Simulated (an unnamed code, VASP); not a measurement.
## Two plane-wave programs on GeSe

```
Ge Se
1.0
     0.00000    2.79251    2.79251
     2.79251    0.00000    2.79251
     2.79251    2.79251    0.00000
Ge Se
1 1
Direct
  0.00000 0.00000 0.00000
  0.50000 0.50000 0.50000
```

Measurements of this composition are mostly on another form, of space group No. 62.

Alike in both runs: functional PBE; dispersion D3(BJ); k mesh 12 × 12 × 12; occupations gaussian, width 0.01 eV; no spin polarisation.

The unnamed code relaxed the structure, and its values are those at the end. VASP's run is a single point on that final structure, the one shown.

|  | VASP | unnamed code |
| --- | --- | --- |
| version | VASP 6.6.1 | unnamed code |
| potentials or method | VASP PAW PBE potentials, release 64 (Ge_d, Se) | scalar-relativistic, plane waves, PAW |
| plane-wave cutoff (eV) | 520 | 420 |
| valence electrons in the cell | 20 | 30 |

|  | VASP | unnamed code | unnamed code less VASP |
| --- | --- | --- | --- |
| gap on the k mesh at the Fermi level (eV) | 0.20 | 0.19 | -0.002 |
| least direct gap on the mesh (eV) | 0.20 | 0.19 | -0.002 |
| pressure (GPa) | 0.0 | 0.0 | -0.01 |

The two sets of potentials don't hold the same shells in valence. The unnamed code warned: «relaxed_geometry_near_dispersion_switch».

A k mesh can miss the band edges.

Run times:

- unnamed code: 27 s of wall time on 1 thread of an Arm Neoverse N1, started by `dft run input.yaml --threads 1 --pin off --max-ram 2560MiB --backend cpu --events-out ev --progress --plain --runs-dir out`.

Each time is that of a single run on a shared host, so it is rough. The unnamed code's time covers its whole relaxation, of 4 steps. The unnamed code was a development build.
